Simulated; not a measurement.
ZrO2:

```xyz
6
Lattice="4.8677 0.0000 0.0000 0.0000 4.8677 0.0000 0.0000 0.0000 3.2588" Properties=species:S:1:pos:R:3 pbc="T T T"
Zr    2.4339    2.4339    1.6294
Zr    0.0000    0.0000    0.0000
O     1.4876    3.3801    0.0000
O     3.9214    3.9214    1.6294
O     0.9463    0.9463    1.6294
O     3.3801    1.4876    0.0000
```

Measurements of this composition are mostly on another form, of space group No. 14.

Base run:

```yaml
Program: an electronic-structure code
Functional: r2SCAN
Potentials_or_basis: built-in PAW
Cutoff: "500 eV (not typed: the program's choice for these potentials)"
k_mesh: 6 × 6 × 8
Occupations: fermi-dirac, width 0.05 eV
Spin: no spin polarisation
```

Its results: band gap on the k mesh 4.12 eV, direct; pressure -0.2 GPa; largest force 0.028 eV/Å.

Problem. The run is repeated on the same cell with these changes: functional from r2SCAN to PBEsol; cutoff from 500 eV (not typed: the program's choice for these potentials) to 420 eV (not typed: the program's choice for these potentials). What comes out?

Solution. Band gap on the k mesh 3.54 eV, indirect (least direct gap 3.55 eV); pressure -2.8 GPa; largest force 0.062 eV/Å.

r2SCAN gives the wider gap, since meta-GGAs in the generalised Kohn-Sham scheme recover part of the derivative discontinuity.

Caveats: the PAW data sets come from PBE, with cores solved anew for the run's functional, which leaves a small shift of forces and pressure.

Wall-clock times with 6 atoms in the input: PBEsol band structure, 10 s; r2SCAN band structure, 18 s. They ran on one thread of Intel Xeon at 2.3 GHz. Launch command: `dft run input.yaml --threads 1 --pin off --max-ram 3584MiB --backend cpu --events-out ev --progress --plain --runs-dir out`. Each time covers all that its run computed. The hosts were shared, so the times are rough. The program was a development build.
